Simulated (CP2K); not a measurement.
Runs of CP2K 2026.2 on Mg2Ge. Symmetry: Fm-3m, No. 225, cubic system. The conventional cell has a = 6.378 Å, b = 6.378 Å, c = 6.378 Å, α = 90.00°, β = 90.00°, γ = 90.00°. Ge (site symmetry m-3m) is surrounded by 8 Mg at 2.76 Å. Mg (site symmetry -43m) is surrounded by 4 Ge at 2.76 Å. 

| task | level | potentials or basis | EPS_DEFAULT | NGRIDS | ADDED_MOS | points a segment of the path (NPOINTS) | bands added on the path | gap on the mesh (eV) | pressure (GPa) |
| --- | --- | --- | --- | --- | --- | --- | --- | --- | --- |
| band structure | PBE | GTH_POTENTIALS Ge GTH-PBE-q4, Mg GTH-PBE-q10; SZV-MOLOPT-SR-GTH basis | 1.0E-10 | 5 | [2] | 6 | 6 | none | (b) |
| band structure | PBE | GTH_POTENTIALS Ge GTH-PBE-q4, Mg GTH-PBE-q10; DZVP-MOLOPT-SR-GTH basis | 1.0E-10 | 5 | [12] | 6 | 6 | 0.48 | (a) |
| band structure | PBE | POTENTIAL_UZH Ge GTH-PBE-q4, Mg GTH-PBE-q10; ccGRB-D basis | 1.0E-10 | 5 | [12] | 6 | 6 | 0.38 | 2.3 |
| band structure | PBE | POTENTIAL_UZH Ge GTH-PBE-q4, Mg GTH-PBE-q10; TZVP-MOLOPT-PBE-GTH basis | 1.0E-10 | 5 | [12] | 6 | 6 | 0.57 | 2.5 |
| band structure | PBE | GTH_POTENTIALS Ge GTH-PBE-q4, Mg GTH-PBE-q2; TZVP-MOLOPT-SR-GTH basis | 1.0E-10 | 5 | [12] | 6 | 6 | 0.47 | 2.4 |
| band structure | PBE | POTENTIAL_UZH Ge GTH-PBE-q4, Mg GTH-PBE-q10; DZVP-MOLOPT-PBE-GTH basis | 1.0E-10 | 5 | [12] | 6 | 6 | (c) | 3.2 |
| band structure | PBE | POTENTIAL_UZH Ge GTH-PBE-q4, Mg GTH-PBE-q10; TZV2P-MOLOPT-PBE-GTH basis | 1.0E-10 | 5 | [12] | 6 | 6 | 0.24 | 1.5 |

Alike in all rows: no spin polarisation; cell as given; k mesh 7 × 7 × 7; smearing fermi-dirac 0.05 eV.

Q: Fill in the values left out.

A: (a) 2.9; (b) 8.8; (c) 0.53.

Caveats: the basis of atomic orbitals isn't converged, which shifts pressures, moduli and gaps; the mesh misses the band edges, which the band path finds closer together (some runs); a minimal basis gives rough bond lengths, pressures and levels (some runs).

A k mesh can miss the band edges, and the runs leave out spin-orbit coupling on Ge.

A gap of «none» marks a metal or a gap under the smearing width.

The runs don't all hold the same shells in valence.

Cost: 7 timed runs behind this (PBE band structure; inputs of 3 atoms) took 22 to 57 s of wall time each (median 30 s), on one thread of Arm Neoverse V1. Launch command: `OMP_NUM_THREADS=1 cp2k.psmp -i mg2ge_bands.inp -o mg2ge_bands.out`. The hosts were shared with other jobs, which can slow a run.
